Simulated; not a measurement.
## Li2O: the effect of functional

The system is Li2O.

```xyz
3
Lattice="0.0000 2.3575 2.3575 2.3575 0.0000 2.3575 2.3575 2.3575 0.0000" Properties=species:S:1:pos:R:3 pbc="T T T"
O     0.0000    0.0000    0.0000
Li    1.1787    1.1787    1.1787
Li    3.5362    3.5362    3.5362
```

The cell comes from a database or a generator and needn't be the stable form of this composition.

The cell isn't the ideal one: volume scaled by 1.04.

Alike in all runs:

* Program: an electronic-structure code
* Task: single point
* Potentials or basis: all-electron LAPW, scalar-relativistic
* Basis error allowed: 0.002 eV/atom
* k mesh: 10 × 10 × 10
* Occupations: fermi-dirac, width 0.05 eV
* Spin: no spin polarisation

```csv
functional,cutoff,gap on the mesh (eV),pressure (GPa)
LDA,246 eV (chosen from the basis error),?,?
PBEsol,246 eV (chosen from the basis error),4.72,-6.2
r2SCAN,247 eV (chosen from the basis error),5.51,-6.7
```

Task: What does the run with functional LDA give?

Result: gap on the mesh 4.70 eV; pressure -10.1 GPa.

A k mesh can miss the band edges.

Wall-clock times with 3 atoms in the input: LDA single point, 1.3 s; PBEsol single point, 1.3 s; r2SCAN single point, 1.6 s. They ran on 2 threads of Intel Xeon 6975P-C (Granite Rapids). The times give a sense of scale, and aren't a controlled comparison. The hosts were shared, and the program was a development build.
